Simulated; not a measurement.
KNaCl₂ (R-3m) from a database structure, relaxed with r2SCAN, was run under altered settings. All numbers are computed, without spin polarisation but where a row says otherwise.

```
CELL_PARAMETERS angstrom
2.09329 1.20856 6.94438
-2.09329 1.20856 6.94438
0.00000 -2.41712 6.94438
ATOMIC_POSITIONS crystal
K 0.50000 0.50000 0.50000
Na 0.00000 0.00000 0.00000
Cl 0.74072 0.74072 0.74072
Cl 0.25928 0.25928 0.25928
```

The base run's other keys:
```yaml
kpoints:
  mp_grid: { grid: [6, 6, 6] }
hamiltonian:
  xc: pbe
scf:
  occupations: { method: fixed }
  n_extra_bands: 5
```

It takes 6 iterations with 2021 plane waves at 420 eV and 32 k points, and leaves a mean stress of +0.93 GPa. The gap over this mesh is 5.100 eV. It ran on 4 threads of Arm Neoverse N1, with other jobs on the host.

Outcomes, with energy and stress as changes against the base:
```csv
setting,outcome,ΔF (meV/atom),Δ mean stress (GPa),gap on the mesh (eV),iterations,wall time
hamiltonian.xc: pbesol,converged,–,-1.26,4.931,6,1.7 s
scf.mixing.beta: 0.05,converged,0.0,0.00,5.100,10,2 s
basis.ecutwfc: 750,converged,-0.3,0.00,5.100,6,3.5 s
scf.occupations: gaussian 0.2,converged,0.0,0.00,5.100,6,1.7 s
scf.mixing.preconditioner: kerker,converged,0.0,0.00,5.100,7,1.8 s
basis.ecutwfc: 350,"converged, warned",+1.2,0.00,5.101,6,1.4 s
basis.ecutrho_ratio: 8,converged,0.0,0.00,5.100,6,1.9 s
scf.occupations: gaussian 0.001,converged,0.0,0.00,5.100,6,1.7 s
basis.ecutrho_ratio: 12,converged,0.0,0.00,5.100,6,2.2 s
scf.n_extra_bands: 24,converged,0.0,0.00,5.100,6,2.4 s
"kpoints.mp_grid.grid: [8, 8, 1]","converged, warned",+0.2,-0.02,5.098,6,1.3 s
scf.occupations: methfessel_paxton 1.5,"converged, warned",+1.9,-0.06,5.098,5,1.6 s
```
A dash marks a value that wasn't obtained or can't be compared. Stress is positive in compression. Its mean hides that meshes of lower symmetry stress the axes unequally. The base took 2.2 s.

- hamiltonian.xc: pbesol. The mean stress moves by -1.26 GPa and the gap on the mesh by -0.169 eV (to 4.931). It's another functional on the same cell, so totals aren't comparable.
- basis.ecutwfc: 350. 1545 plane waves in place of 2021. The free energy moves by +1.2 meV an atom, the mean stress by 0.00 GPa and the gap on the mesh by 0.000 eV (to 5.101). The basis is too small: these are errors of the cutoff. Warned: cutoff below recommended.
- kpoints.mp_grid.grid: [8, 8, 1]. Energy, stress and gap stay within 1 meV an atom, 0.1 GPa and 0.005 eV of the base. The mesh breaks the crystal's symmetry, so the stress, and any force that symmetry no longer fixes, lose it too. Warned: symmetry narrowed by mesh.
- scf.occupations: methfessel_paxton 1.5. The free energy moves by +1.9 meV an atom, the mean stress by -0.06 GPa and the gap on the mesh by -0.003 eV (to 5.098). The term −TS is +17.6 meV an atom, of a sign that arises since this scheme's broadening is partly negative. The width begins to be felt. Warned: smearing energy in gap.

Within 1 meV an atom, 0.1 GPa and 0.005 eV of the base stay: scf.mixing.beta: 0.05; basis.ecutwfc: 750; scf.occupations: gaussian 0.2; scf.mixing.preconditioner: kerker; basis.ecutrho_ratio: 8; scf.occupations: gaussian 0.001; basis.ecutrho_ratio: 12; scf.n_extra_bands: 24; kpoints.mp_grid.grid: [8, 8, 1].
